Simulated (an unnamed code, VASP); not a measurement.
# Two plane-wave programs on AsPt3

```
CELL_PARAMETERS angstrom
4.01383 0.00000 0.00000
0.00000 4.01383 0.00000
0.00000 0.00000 4.01383
ATOMIC_POSITIONS crystal
Pt 0.50000 0.50000 0.00000
Pt 0.50000 0.00000 0.50000
Pt 0.00000 0.50000 0.50000
As 0.00000 0.00000 0.00000
```

The cell comes from a database or a generator and needn't be the stable form of this composition.

Alike in both runs: task single point; functional PBE; k mesh 7 × 7 × 7; occupations fermi-dirac, width 0.05 eV; no spin polarisation.

|  | VASP | unnamed code |
| --- | --- | --- |
| version | VASP 6.6.1 | unnamed code |
| potentials or method | VASP PAW PBE potentials, release 64 (Pt, As) | unnamed-code PAW |
| plane-wave cutoff (eV) | 520 | 420 |
| valence electrons in the cell | 35 | 69 |

The unnamed code gave:

| Property | Result |
| --- | --- |
| gap on the k mesh at the Fermi level (eV) | none |
| pressure (GPa) | -0.4 |

Question: Estimate VASP's values.

Answer: gap on the k mesh at the Fermi level (eV): none; pressure (GPa): -0.6.

A gap of «none» marks a metal or a gap that the smearing closes. The two sets of potentials don't hold the same shells in valence.

The runs have no spin-orbit coupling, so splittings on Pt are missing.

Run times:

- unnamed code: 1.7 s of wall time on 2 threads of an Intel Xeon Platinum 8259CL (Skylake/Cascade Lake), started by `dft run input.yaml --threads 2 --pin off --max-ram 5120MiB --backend cpu --events-out ev --progress --plain --runs-dir out`.

Each time is that of a single run on a host shared with other jobs, which can slow it. A time includes anything else that the run computed. The unnamed code was a development build.
